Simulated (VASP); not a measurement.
# ZrSiS (P4/nmm) in VASP: single point with PBE+D3(BJ)

Aim: the single point of ZrSiS with PBE+D3(BJ).

Everything below comes from runs of VASP 6.6.1. Logs are shortened: lines on timing, memory, paths and dates and some standing lists are left out, and cuts for length are marked.

## Step 1: The cell of the first run

Symmetry: P4/nmm, No. 129, tetragonal system. The conventional cell has a = 3.515 Å, b = 3.515 Å, c = 8.034 Å, α = 90.00°, β = 90.00°, γ = 90.00°. Zr (site symmetry 4mm) is surrounded by 5 S at 2.64 to 2.81 Å and 4 Si at 2.79 Å. Around Si (site symmetry -4m2) lie 4 Si at 2.49 Å and 4 Zr at 2.79 Å. Around S (site symmetry 4mm) lie 5 Zr at 2.64 to 2.81 Å.

## Step 2: Single point, PBE+D3(BJ) (relaxed again under DFT PBE+D3(BJ), scalar-relativistic, plane waves, PAW)

The input, INCAR:

```
SYSTEM = ZrSiS
ALGO = Fast ; EDIFF = 1E-6
ENCUT = 520 ; GGA = PE
ISIF = 2 ; ISMEAR = 0
IVDW = 12 ; LASPH = .TRUE.
LCHARG = .FALSE. ; LREAL = .FALSE.
LWAVE = .FALSE. ; NBANDS = 31
NELM = 100 ; PREC = Accurate
SIGMA = 0.1
```

The input, KPOINTS:

```
k-points
0
G
  10 10 6
  0 0 0
```

The input, POSCAR:

```
ZrSiS
1.0
    3.5148328715      0.0000000000      0.0000000000
    0.0000000000      3.5148328715      0.0000000000
    0.0000000000      0.0000000000      8.0336559800
Zr Si S
2 2 2
Direct
    0.0000000000      0.5000000000      0.2702990827
    0.5000000000      0.0000000000      0.7297009173
    0.0000000000      0.0000000000      0.0000000000
    0.5000000000      0.5000000000      0.0000000000
    0.0000000000      0.5000000000      0.6205142069
    0.5000000000      0.0000000000      0.3794857931
```

Potentials or basis: VASP PAW PBE potentials, release 64 (Zr_sv, Si, S).

Launch:

```sh
cat potpaw_PBE.64/Zr_sv/POTCAR potpaw_PBE.64/Si/POTCAR potpaw_PBE.64/S/POTCAR > POTCAR
mpirun -np 1 vasp_std > vasp.out
```

OUTCAR:

```text
SYSTEM = ZrSiS
   EDIFF = 1E-6
   ENCUT = 520
   GGA = PE
   ISIF = 2
   ISMEAR = 0
   IVDW = 12
   LASPH = .TRUE.
   LREAL = .FALSE.
   NELM = 100
   PREC = Accurate
 IVDW          = 12

 ion  position               nearest neighbor table
   1  0.000  0.500  0.270-   6 2.64   6 2.64   6 2.64   6 2.64   4 2.79   4 2.79   3 2.79   3 2.79
                             5 2.81
   2  0.500  0.000  0.730-   5 2.64   5 2.64   5 2.64   5 2.64   4 2.79   3 2.79   3 2.79   4 2.79
                             6 2.81
   3  0.000  0.000  0.000-   4 2.49   4 2.49   4 2.49   4 2.49   2 2.79   2 2.79   1 2.79   1 2.79

   4  0.500  0.500  0.000-   3 2.49   3 2.49   3 2.49   3 2.49   2 2.79   1 2.79   1 2.79   2 2.79

   5  0.000  0.500  0.621-   2 2.64   2 2.64   2 2.64   2 2.64   1 2.81
   6  0.500  0.000  0.379-   1 2.64   1 2.64   1 2.64   1 2.64   2 2.81

  LATTYP: Found a simple tetragonal cell.
 ALAT       =     3.5148328715
 C/A-ratio  =     2.2856438055

  Lattice vectors:

 A1 = (   3.5148328715,   0.0000000000,   0.0000000000)
 A2 = (   0.0000000000,   3.5148328715,   0.0000000000)
 A3 = (   0.0000000000,   0.0000000000,   8.0336559800)

Analysis of symmetry for initial positions (statically):
=====================================================================
 Subroutine PRICEL returns:
 Original cell was already a primitive cell.

 Routine SETGRP: Setting up the symmetry group for a
 simple tetragonal supercell.

 Subroutine GETGRP returns: Found 16 space group operations
 (whereof  8 operations were pure point group operations)
 out of a pool of 16 trial point group operations.

The static configuration has the point symmetry D_2d.
 The point group associated with its full space group is D_4h.

Analysis of symmetry for dynamics (positions and initial velocities):
=====================================================================
 Subroutine PRICEL returns:
 Original cell was already a primitive cell.

 Routine SETGRP: Setting up the symmetry group for a
 simple tetragonal supercell.

 Subroutine GETGRP returns: Found 16 space group operations
 (whereof  8 operations were pure point group operations)
 out of a pool of 16 trial point group operations.

The dynamic configuration has the point symmetry D_2d.
 The point group associated with its full space group is D_4h.

 Subroutine INISYM returns: Found 16 space group operations
 (whereof  8 operations are pure point group operations),
 and found     1 'primitive' translations

[... 109 lines left out ...]
   ISYM   =      2    0-nonsym 1-usesym 2-fastsym
   POTIM  = 0.5000    time-step for ionic-motion
   TEBEG  =    0.0;   TEEND  =   0.0 temperature during run
   PSTRESS=    0.0 pullay stress
   NELECT =      44.0000    total number of electrons
   NUPDOWN=      -1.0000    fix difference up-down
   EMIN   =  10.00;   EMAX   =-10.00  energy-range for DOS
   EFERMI =   0.00;   METHOD = LEGACY
   ISMEAR =     0;   SIGMA  =   0.10  broadening in eV -4-tet -1-fermi 0-gaus
   EFERMI_NEDOS =   21; number of points for ismear=-14 and -15
   IALGO  =     68    algorithm
   IMIX   =      4    mixing-type and parameters
     AMIX     =   0.40;   BMIX     =  1.00
     AMIX_MAG =   1.60;   BMIX_MAG =  1.00
  volume/ion in A,a.u.               =      16.54       111.63
  Fermi-wavevector in a.u.,A,eV,Ry     =   1.248298  2.358941 21.201242  1.558247
  Thomas-Fermi vector in A             =   2.382391
   LORBIT       =      0    0 simple, 1 ext, 2 COOP (PROOUT), +10 PAW based schemes
   GGA     = PE    functional components
   LHFCALC =     F    Hartree Fock is set to
   AEXX    =    0.0000 exact exchange contribution
   IVDW    =    12    specifies the selected vdW correction
   LEPSILON=     F    determine dielectric tensor
   LRPA    =     F    only Hartree local field effects (RPA)
 non-spin polarized calculation
 RMM-DIIS sequential band-by-band and
 Gauss-broadening in eV      SIGMA  =   0.10
  energy-cutoff  :      520.00
  volume of cell :       99.25
 maximum number of plane-waves:      2706
 NGX is ok and might be reduce to    28
   NGX = 13   NGY = 13   NGZ = 29

 number of electron      44.0000002 magnetization

 Free energy of the ion-electron system (eV)
  ---------------------------------------------------
  ext. energy  EPLUGINS =         0.00000000
  ---------------------------------------------------
  free energy    TOTEN  =       -43.43988920 eV

  energy without entropy =      -43.43322755  energy(sigma->0) =      -43.43655837

 E-fermi :  10.2119     XC(G=0): -11.3572

 val. band max:       10.2072927813   @ k =   0.4000   0.0000   0.1667
 cond. band min:      10.2168325694   @ k =   0.3000   0.1000   0.0000
 fundamental gap:      0.0095397881
 Fermi energy:        10.2119328759

 k-point     1 :       0.0000    0.0000    0.0000
  band No.  band energies     occupation
      1     -39.2695      2.00000
      2     -39.2676      2.00000
      3     -17.4165      2.00000
      4     -17.3504      2.00000
      5     -17.2575      2.00000
      6     -17.2575      2.00000
[... 805 lines left out ...]
     30      13.7970      0.00000
     31      14.9674      0.00000

 [... further k-points ...]

------------------------ aborting loop because EDIFF is reached ----------------------------------------

 Edisp (eV)   -2.93268

 E8    (eV) :    -1.2944

  FORCE on cell =-STRESS in cart. coord.  units (eV):
  Direction    XX          YY          ZZ          XY          YZ          ZX
  --------------------------------------------------------------------------------------
  -------------------------------------------------------------------------------------
  Total      -0.01210    -0.01210     0.01313     0.00000     0.00000     0.00000
  in kB      -0.19541    -0.19541     0.21194     0.00000     0.00000     0.00000
  external pressure =       -0.06 kB  Pullay stress =        0.00 kB

 VOLUME and BASIS-vectors are now :
 -----------------------------------------------------------------------------
  energy-cutoff  :      520.00
  volume of cell :       99.25
      direct lattice vectors                 reciprocal lattice vectors
     3.514832871  0.000000000  0.000000000     0.284508549  0.000000000  0.000000000
     0.000000000  3.514832871  0.000000000     0.000000000  0.284508549  0.000000000
     0.000000000  0.000000000  8.033655980     0.000000000  0.000000000  0.124476328

 POSITION                                       TOTAL-FORCE (eV/Angst)
 -----------------------------------------------------------------------------------
      0.00000      1.75742      2.17149         0.000000     -0.000000     -0.007650
      1.75742      0.00000      5.86217        -0.000000      0.000000      0.007650
      0.00000      0.00000      0.00000         0.000000     -0.000000     -0.000000
      1.75742      1.75742      0.00000         0.000000      0.000000     -0.000000
      0.00000      1.75742      4.98500         0.000000     -0.000000      0.003682
      1.75742      0.00000      3.04866         0.000000     -0.000000     -0.003682
 -----------------------------------------------------------------------------------
    total drift:                                0.000000      0.000000      0.000000

  FREE ENERGIE OF THE ION-ELECTRON SYSTEM (eV)
  ---------------------------------------------------
  free  energy   TOTEN  =       -46.3725707988 eV

  energy  without entropy=      -46.3659091470  energy(sigma->0) =      -46.36923997
```

It took 9 min on 1 thread of Intel Xeon Platinum 8259CL at 2.50GHz (Skylake/Cascade Lake), shared host; peak memory 0.37 GiB.

Results:

- Free energy: -46.3726 eV
- Pressure: 0.0 GPa
- Largest force: 0.008 eV/Å
- Band gap on the k mesh: none (metal or under the smearing width)
- Dispersion energy per atom: -0.489 eV

Forces on the atoms (eV/Å):
```
Zr   0.000  0.000 -0.008
Zr   0.000  0.000  0.008
Si   0.000  0.000  0.000
Si   0.000  0.000  0.000
S    0.000  0.000  0.004
S    0.000  0.000 -0.004
```

Caveat: pairwise dispersion overbinds metals, which lowers pressure and volume.
